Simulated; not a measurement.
# YbAg across functionals

```
CELL_PARAMETERS angstrom
3.64380 0.00000 0.00000
0.00000 3.64380 0.00000
0.00000 0.00000 3.64380
ATOMIC_POSITIONS crystal
Yb 0.50000 0.50000 0.50000
Ag 0.00000 0.00000 0.00000
```

Atom numbers follow the list: Yb1, Ag2.

The cell is the one relaxed in the Materials Project (mp-2266), not relaxed further here; entries there can be hypothetical.

Semilocal functionals without a Hubbard term describe localised f shells poorly; where the shell is localised, the real material differs.

No spin–orbit coupling, which matters for the heavy atoms here.

One fixed cell is solved with several functionals by full-potential LAPW, scalar-relativistically. A positive pressure means that the functional wants a larger cell.

Settings: a Γ-centred 10×10×10 k mesh, Fermi–Dirac smearing of 0.05 eV, basis error target 1 meV/atom, no spin polarisation.

(1) One of the runs gave P (GPa) = 0.79, lowest level at Γ above −25 eV, from the valence-band top or, without a gap, the Fermi level (eV) = -23.77. Which setting was it?
A. LDA
B. PBEsol
C. PBE
D. r²SCAN

Results:

(1) C. The full set:
| setting | P (GPa) | lowest level at Γ above −25 eV, from the valence-band top or, without a gap, the Fermi level (eV) |
| --- | --- | --- |
| LDA | -5.55 | -23.71 |
| PBEsol | -2.77 | -23.72 |
| r²SCAN | -1.14 | -24.80 |
| PBE | 0.79 | -23.77 |

Run times: 4 timed runs behind this (inputs of 2 atoms) took 12 to 44 s of wall time each, on one thread of Arm Neoverse V1 (where recorded). Launch command: `dft run input.yaml --threads 1 --pin off --max-ram 3072MiB --backend cpu --events-out ev --progress --plain --runs-dir out`. Some hosts were shared with other jobs. The program was a development build.
